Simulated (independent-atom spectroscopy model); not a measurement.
**BaZrP₂O₈: calculated X-ray and electron spectroscopy data**

Density 3.776 g/cm³ (from a cell in the Crystallography Open Database); formula mass 419 g/mol; mass fractions Ba 32.8 %, Zr 21.8 %, P 14.8 %, O 30.6 %.

**Electron-excited X-ray lines.** Calculated thin-foil intensities (RBEB ionisation, xraylib yields and rates) for an ideal detector. Only a fixed set of main lines is modelled (Kα, Kβ; from Sc Lℓ, Lη, Lα, Lβ1-4,6,15, Lγ1-3; from Gd Mα and Mβ, which are rough), and Siegbahn partners within 80 eV are merged at their weighted mean. Lines under 0.5 % are left out.

Conditions: 100 keV beam, spectrum up to 40 keV.

| energy (keV) | assignment | relative intensity |
| --- | --- | --- |
| 0.525 | O Kα1,2 | 100.0 |
| 1.792 | Zr Lℓ | 0.95 |
| 2.010 | P Kα1,2 | 41.9 |
| 2.042 | Zr Lα1,2 | 24.6 |
| 2.124 | Zr Lβ1 | 10.1 |
| 2.136 | P Kβ1,3 | 1.9 |
| 2.196 | Zr Lβ3,4 | 1.6 |
| 3.954 | Ba Lℓ | 0.78 |
| 4.465 | Ba Lα1,2 | 20.3 |
| 4.827 | Ba Lβ1 | 9.0 |
| 4.897 | Ba Lβ3,4 | 3.5 |
| 5.157 | Ba Lβ2,15 | 3.2 |
| 5.531 | Ba Lγ1 | 1.5 |
| 5.804 | Ba Lγ2,3 | 0.81 |
| 15.691 | Zr Kα2 | 3.4 |
| 15.775 | Zr Kα1 | 6.6 |
| 17.662 | Zr Kβ1,3 | 1.6 |
| 31.817 | Ba Kα2 | 0.94 |
| 32.194 | Ba Kα1 | 1.7 |
| 36.353 | Ba Kβ1,3 | 0.51 |

**Photon attenuation.** Calculated by the mixture rule from the Elam, Ravel and Sieber tables (narrow beam).

| hν (keV) | μ/ρ (cm²/g) | half-value layer (mm) | photo (%) | coherent (%) | incoherent (%) |
| --- | --- | --- | --- | --- | --- |
| 1.95 | 1271 | 0.00144 | 99.6 | 0.4 | 0.0 |
| 3.79 | 495.2 | 0.00371 | 99.3 | 0.7 | 0.0 |
| 9.54 | 96.33 | 0.0191 | 98.2 | 1.7 | 0.1 |
| 10 | 85.00 | 0.0216 | 98.0 | 1.9 | 0.1 |
| 30 | 9.035 | 0.203 | 94.1 | 4.5 | 1.4 |
| 40 | 10.74 | 0.171 | 96.3 | 2.5 | 1.2 |
| 122.1 | 0.6272 | 2.93 | 74.2 | 6.4 | 19.4 |
| 140.5 | 0.4608 | 3.98 | 67.5 | 6.8 | 25.7 |
| 300 | 0.1391 | 13.2 | 26.1 | 5.5 | 68.4 |
| 356 | 0.1178 | 15.6 | 19.4 | 4.7 | 76.0 |

**X-ray fluorescence.** Simulated primary fluorescence of a thick homogeneous sample (Sherman equation, xraylib cascade cross sections); no secondary enhancement or detector response. Only a fixed set of main lines is modelled (Kα, Kβ; from Sc Lℓ, Lη, Lα, Lβ1-4,6,15, Lγ1-3; from Gd Mα and Mβ, which are rough), and Siegbahn partners within 80 eV are merged at their weighted mean. Lines under 1 keV or 0.3 % are left out.

Conditions: 8.048 keV photons, incidence 90°, take-off 30° from the surface.

```csv
energy (keV),assignment,relative intensity,depth (μm)
2.010,"P Kα1,2",4.8,1.1
2.042,"Zr Lα1,2",3.6,1.1
2.124,Zr Lβ1,1.8,1.2
2.196,"Zr Lβ3,4",0.37,0.99
3.954,Ba Lℓ,3.0,2.5
4.331,Ba Lη,1.4,3.1
4.465,"Ba Lα1,2",100.0,3.3
4.827,Ba Lβ1,64.3,3.9
4.897,"Ba Lβ3,4",21.7,4.0
4.994,Ba Lβ6,1.1,4.2
5.157,"Ba Lβ2,15",21.2,4.5
5.531,Ba Lγ1,9.4,3.5
5.804,"Ba Lγ2,3",4.1,3.3
```

The depth is the 1/e sampling depth of each line in this geometry.

**Photoelectron survey.** Simulated survey. Each area is atoms × Dirac-Hartree-Slater cross section × dipole angular factor (unpolarised light) × TPP-2M mean free path, with flat transmission and tabulated elemental binding energies, so there are no chemical shifts. The TPP-2M gap parameter is set to 0, which shortens the paths if the solid is an insulator. The tabulated P 2p energy lies about 5 eV above that of elemental phosphorus, near the values of phosphates. At this photon energy non-dipole terms are ignored and TPP-2M is extrapolated. Listed are full shells bound by more than 14 eV, with kinetic energy above 150 eV and area above 1 % of the strongest (a doublet is listed only if both partners pass the cuts on binding and kinetic energy, and then whole if its stronger partner passes 1 %); Auger lines and the 2s levels of N, O and F are left out, and shallow levels are bands in real solids.

Conditions: photon energy 5414.7 eV, 60° between source and analyser.

```csv
binding energy (eV),assignment,relative intensity
14.8,Ba 5p3/2,2.4
17.0,Ba 5p1/2,1.4
27.1,Zr 4p3/2,2.7
28.5,Zr 4p1/2,1.5
30.3,Ba 5s,1.8
50.6,Zr 4s,2.8
89.9,Ba 4d5/2,7.1
92.6,Ba 4d3/2,5.2
135.3,P 2p3/2,1.6
136.2,P 2p1/2,0.84
178.6,Ba 4p3/2,16.2
178.8,Zr 3d5/2,3.9
181.1,Zr 3d3/2,2.7
189.3,P 2s,9.2
192.0,Ba 4p1/2,9.0
253.5,Ba 4s,9.7
329.8,Zr 3p3/2,19.6
343.5,Zr 3p1/2,10.7
430.3,Zr 3s,16.2
532.0,O 1s,47.6
780.5,Ba 3d5/2,36.7
795.7,Ba 3d3/2,26.4
1063.0,Ba 3p3/2,68.5
1137.0,Ba 3p1/2,37.3
1293.0,Ba 3s,34.5
2145.5,P 1s,100.0
2223.0,Zr 2p3/2,97.3
2307.0,Zr 2p1/2,52.4
2532.0,Zr 2s,56.8
```
